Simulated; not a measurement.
# AlP: band gap under strain

Aim: follow the gap of AlP, database structure through these states: +5.4 % strain along y alone; +1.2 % strain along z alone. The table at the end shows which levels were run.

Code: an electronic-structure code. PAW datasets, plane waves. (Simulation; spin polarisation is off.)

## (1) The cell

The unstrained cell was relaxed with r2SCAN; in each strained cell the atoms were relaxed again with r2SCAN. Names of k-points are those of the unstrained zone, where strain can split equivalent points. First state: +5.4 % strain along y alone.

Space group Cmc2_1 (No. 36), orthorhombic; a = 3.867 Å, b = 7.062 Å, c = 6.352 Å in the conventional setting, 21.68 Å³ an atom. Al has 4 P at 2.40–2.45 Å; P has 4 Al at 2.40–2.45 Å.

As a file:

Space group Cmc2_1 (No. 36). a = 3.867 Å, b = 7.062 Å, c = 6.352 Å, α = 90.00°, β = 90.00°, γ = 90.00°
| atom | site | symmetry | x | y | z |
| --- | --- | --- | --- | --- | --- |
| Al | 4a | m.. | 0.0000 | 0.3322 | 0.9984 |
| P | 4a | m.. | 0.0000 | 0.3392 | 0.3766 |

From earlier runs on the unstrained cell: PBE 1.95 eV, r2SCAN 2.30 eV, HSE06 2.67 eV; a = 3.867 Å, c = 6.352 Å.

## (2) +5.4 % strain along y alone: PBE

Contents of input.yaml:

```yaml
crystal:
  lattice:
    - [3.8666283068, 0.0, 0.0]
    - [-1.9333141534, 3.5307620904, 0.0]
    - [0.0, 0.0, 6.3518502566]
  atoms:
    - { symbol: Al, position: [0.3321552534, 0.6643105068, -0.0015777473] }
    - { symbol: Al, position: [0.6678447466, 0.3356894932, 0.4984222527] }
    - { symbol: P, position: [0.3391543799, 0.6783087599, 0.3765777473] }
    - { symbol: P, position: [0.6608456201, 0.3216912401, 0.8765777473] }
kpoints:
  mp_grid: { grid: [12, 12, 4] }
  band_path:
    path:
      - [0.0, 0.0, 0.0]
      - [0.5, 0.0, 0.0]
      - [0.3333333333, 0.3333333333, 0.0]
      - [0.0, 0.0, 0.5]
      - [0.5, 0.0, 0.5]
      - [0.3333333333, 0.3333333333, 0.5]
    npoints: 1
hamiltonian:
  xc: pbe
scf:
  occupations: { method: fermi_dirac, width: 0.02 }
  n_extra_bands: 5
output:
  forces: true
  stress: true
  eigenvalues: true
```

The run is started by

```console
$ dft run input.yaml --threads 4 --pin off --max-ram 4608MiB --backend cpu --events-out ev --progress --plain --runs-dir out
```

The runs that follow: +5.4 % strain along y alone: r2SCAN; +5.4 % strain along y alone: HSE06; +1.2 % strain along z alone: PBE; +1.2 % strain along z alone: r2SCAN; +1.2 % strain along z alone: HSE06.

**Question.** What will these runs give?

As calculated:

Least gap in eV (negative: overlap), with the change from the unstrained cell in brackets:

| state | volume change (%) | PBE | r2SCAN | HSE06 |
| --- | --- | --- | --- | --- |
| +5.4 % strain along y alone | +5.4 | 1.60 (-0.35) | 1.92 (-0.38) | 2.29 (-0.38) |
| +1.2 % strain along z alone | +1.2 | 1.99 (+0.04) | 2.34 (+0.04) | 2.71 (+0.04) |

**Reading.** The largest move of the HSE06 gap in the table is -0.375 eV, under +5.4 % strain along y alone. PBE and HSE06 differ by 0.72 eV on the unstrained gap, and by at most 0.02 eV on its change: PBE follows the response to strain far better than the gap itself.

Wall-clock times with 4 atoms in the input: PBE single point (3 runs), 2.4 to 5.1 s each; r2SCAN single point (3 runs), 5.5 to 12 s each; HSE06 single point (3 runs), 43 to 63 s each. They ran on 4 threads of Arm Neoverse V1. Each time covers all that its run computed. The hosts were shared with other jobs. The program was a development build.
